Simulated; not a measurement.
Crystal: Nb2O5.

```
CELL_PARAMETERS angstrom
6.50374 -1.92941 0.00000
6.50374 1.92941 0.00000
-0.05884 0.00000 4.01819
ATOMIC_POSITIONS crystal
Nb 0.14652 0.14652 0.06806
Nb 0.85348 0.85348 0.93194
O 0.31490 0.31490 0.99457
O 0.68510 0.68510 0.00543
O 0.00000 0.00000 0.00000
O 0.14904 0.14904 0.51563
O 0.85096 0.85096 0.48437
```

The cell comes from a database or a generator and needn't be the stable form of this composition.

```yaml
Program: an electronic-structure code
Task: relaxation of cell and atoms
Functional: PBE
Dispersion: D4
Potentials_or_basis: built-in PAW
Cutoff: "420 eV (not typed: the program's choice for these potentials)"
k_mesh: 7 × 7 × 7
Occupations: fermi-dirac, width 0.05 eV
Spin: no spin polarisation
```

At the start: volume 14.41 Å³/atom.

How do energy, volume and symmetry change on relaxing?

It ends after 9 steps and the volume is 14.13 Å³/atom (-1.9 %); space group C2/m (No. 12, to 0.05 Å).

Step by step:
| step | energy change (eV) | largest force (eV/Å) | volume (Å³) |
| --- | --- | --- | --- |
| 1 | 0.0000 | 0.5596 | 100.84 |
| 2 | -0.0390 | 0.0952 | 98.71 |
| 3 | -0.0390 | 0.0438 | 98.89 |
| 4 | -0.0390 | 0.0202 | 98.95 |
| 5 | -0.0391 | 0.0134 | 98.95 |
| 6 | -0.0391 | 0.0022 | 98.96 |
| 7 | -0.0329 | 0.0023 | 98.96 |
| 8 | -0.0332 | 0.0008 | 98.89 |
| 9 | -0.0329 | 0.0008 | 98.89 |

Final structure:
```yaml
crystal:
  lattice:
    - [6.46911, -1.91367, 0.00930]
    - [6.46911, 1.91367, 0.00930]
    - [-0.05279, 0.00000, 3.99381]
  atoms:
    - { symbol: Nb, position: [0.14612, 0.14612, 0.06624] }
    - { symbol: Nb, position: [0.85388, 0.85388, 0.93376] }
    - { symbol: O, position: [0.31542, 0.31542, 0.99637] }
    - { symbol: O, position: [0.68458, 0.68458, 0.00363] }
    - { symbol: O, position: [0.00000, 0.00000, 0.00000] }
    - { symbol: O, position: [0.14816, 0.14816, 0.51205] }
    - { symbol: O, position: [0.85184, 0.85184, 0.48795] }
```

Caveat: the plane-wave basis is chosen anew once the cell has moved, so the energies of steps on either side of that aren't comparable; the pressure holds a Pulay correction of +0.6 GPa for the finite cutoff.

Run time: the PBE+D4 cell relaxation behind this (7 atoms in its input) took 52 s on 4 threads of Arm Neoverse V1, with a peak memory of 0.61 GiB. The command was `dft run input.yaml --threads 4 --pin off --max-ram 11264MiB --backend cpu --events-out ev --progress --plain --runs-dir out`. The host was shared with other jobs. The program was a development build.
